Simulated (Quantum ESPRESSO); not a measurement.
The system is CdSe.

```
CELL_PARAMETERS angstrom
0.00000 3.07027 3.07027
3.07027 0.00000 3.07027
3.07027 3.07027 0.00000
ATOMIC_POSITIONS crystal
Cd 0.00000 0.00000 0.00000
Se 0.25000 0.25000 0.25000
```

Measurements of this composition are mostly on another form, of space group No. 186.

Base run:

```yaml
Program: Quantum ESPRESSO 7.5
Functional: PBE
Potentials_or_basis: SSSP 1.3 efficiency PBE
Cutoff: 816 eV
Density_cutoff: 6531 eV
k_mesh: 8 × 8 × 8
Occupations: fermi-dirac, width 0.05 eV
Spin: no spin polarisation
```

Its results: band gap on the k mesh 0.53 eV, direct.

**Question.** The run is repeated on the same cell with these changes: potentials or basis from SSSP 1.3 efficiency PBE to PseudoDojo 0.4 FR PBE standard; cutoff from 816 eV to 1388 eV; density cutoff from 6531 eV to 5551 eV; spin from no spin polarisation to spin-orbit coupling, no magnetisation; valence electrons from 18 to 36. What comes out?

**Answer.** Band gap on the k mesh 0.43 eV, direct.

Caveats: some levels on the path didn't converge (some runs).

Not every run made on this cell is shown here.

Wall time of the runs with 2 atoms in the input: PBE single point, 63 s on one thread of Intel Xeon Platinum 8259CL (Skylake/Cascade Lake); PBE band structure with spin-orbit coupling, 19 min on one thread of Arm Neoverse V1. Each time covers all that its run computed. The hosts were shared, so the times are rough.
